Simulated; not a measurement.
A run on Lu2SiO5

```yaml
crystal:
  lattice:
    - [8.987, 0.0, 0.0]
    - [0.0, 6.706, 0.0]
    - [-1.6155948585, 0.0, 6.3941533656]
  atoms:
    - { symbol: Lu, position: [0.5282, 0.62378, 0.23054] }
    - { symbol: Lu, position: [0.4718, 0.12378, 0.26946] }
    - { symbol: Lu, position: [0.4718, 0.37622, 0.76946] }
    - { symbol: Lu, position: [0.5282, 0.87622, 0.73054] }
    - { symbol: Lu, position: [0.13391, 0.13876, 0.46162] }
    - { symbol: Lu, position: [0.86609, 0.63876, 0.03838] }
    - { symbol: Lu, position: [0.86609, 0.86124, 0.53838] }
    - { symbol: Lu, position: [0.13391, 0.36124, 0.96162] }
    - { symbol: Si, position: [0.1979, 0.5938, 0.4795] }
    - { symbol: Si, position: [0.8021, 0.0938, 0.0205] }
    - { symbol: Si, position: [0.8021, 0.4062, 0.5205] }
    - { symbol: Si, position: [0.1979, 0.9062, 0.9795] }
    - { symbol: O, position: [0.1038, 0.7941, 0.4911] }
    - { symbol: O, position: [0.8962, 0.2941, 0.0089] }
    - { symbol: O, position: [0.8962, 0.2059, 0.5089] }
    - { symbol: O, position: [0.1038, 0.7059, 0.9911] }
    - { symbol: O, position: [0.2128, 0.4445, 0.6916] }
    - { symbol: O, position: [0.7872, 0.9445, 0.8084] }
    - { symbol: O, position: [0.7872, 0.5555, 0.3084] }
    - { symbol: O, position: [0.2128, 0.0555, 0.1916] }
    - { symbol: O, position: [0.3821, 0.6411, 0.5137] }
    - { symbol: O, position: [0.6179, 0.1411, 0.9863] }
    - { symbol: O, position: [0.6179, 0.3589, 0.4863] }
    - { symbol: O, position: [0.3821, 0.8589, 0.0137] }
    - { symbol: O, position: [0.1361, 0.4272, 0.2977] }
    - { symbol: O, position: [0.8639, 0.9272, 0.2023] }
    - { symbol: O, position: [0.8639, 0.5728, 0.7023] }
    - { symbol: O, position: [0.1361, 0.0728, 0.7977] }
    - { symbol: O, position: [0.3974, 0.3771, 0.0714] }
    - { symbol: O, position: [0.6026, 0.8771, 0.4286] }
    - { symbol: O, position: [0.6026, 0.6229, 0.9286] }
    - { symbol: O, position: [0.3974, 0.1229, 0.5714] }
kpoints:
  mp_grid: { grid: [3, 4, 4] }
scf:
  occupations: { method: fermi_dirac, width: 0.025 }
hamiltonian:
  xc: pbe
  pseudopotentials: { kind: nc }
output:
  forces: true
  stress: true
  populations: true
  efg:
    quadrupole_moments_barn: { Lu: 3.49, O: -0.02558 }
    contact_densities: true
```

```sh
dft run input.yaml --threads 4 --pin off --max-ram 8192MiB --backend cpu --events-out ev --progress --plain --runs-dir out
```

Problem. Does this calculation finish, and if not, why?

Solution. The program refused the input. The program says:

```
Error: output.efg without hamiltonian.pseudopotentials.kind: paw|paw_fr|all_electron or hamiltonian.pseudopotentials.kind: all_electron — the all-electron EFG reconstruction needs the PAW one-centre densities; drop the efg request, or set kind: paw (paw_fr under spin-orbit coupling) (under a functional that reads the kinetic-energy density, kind: paw is refused in some combinations and carries risks of its own in the rest: see hamiltonian.xc for the refusals and hamiltonian.pseudopotentials.kind for the risks, both in the input reference; kind: paw is refused beside gw.static_remainder)
```

Against a sound input the change was `hamiltonian.pseudopotentials`: {kind: paw} → {kind: nc}; `scf.occupations.width`: 0.02 → 0.025. The message points to `hamiltonian.pseudopotentials`.

With the sound settings the run converges and gives V_zz (10²¹ V/m²) Lu1 -32.9 (η 0.23), Lu5 26.6 (η 0.89), Si 3.60 (η 0.77), O13 6.01 (η 0.45), O17 3.93 (η 0.23), O21 4.13 (η 0.42), among others; a site carries the number of its first atom in the input. At this cell the principal stresses reach 6 GPa in size with PBE, which can matter for small gradients. The largest force is 1.6 eV/Å, so the atoms aren't at the calculated equilibrium and relaxing them would move these values. Without spin–orbit coupling the gradients at and beside Lu can be off by some per cent, at some sites by more.
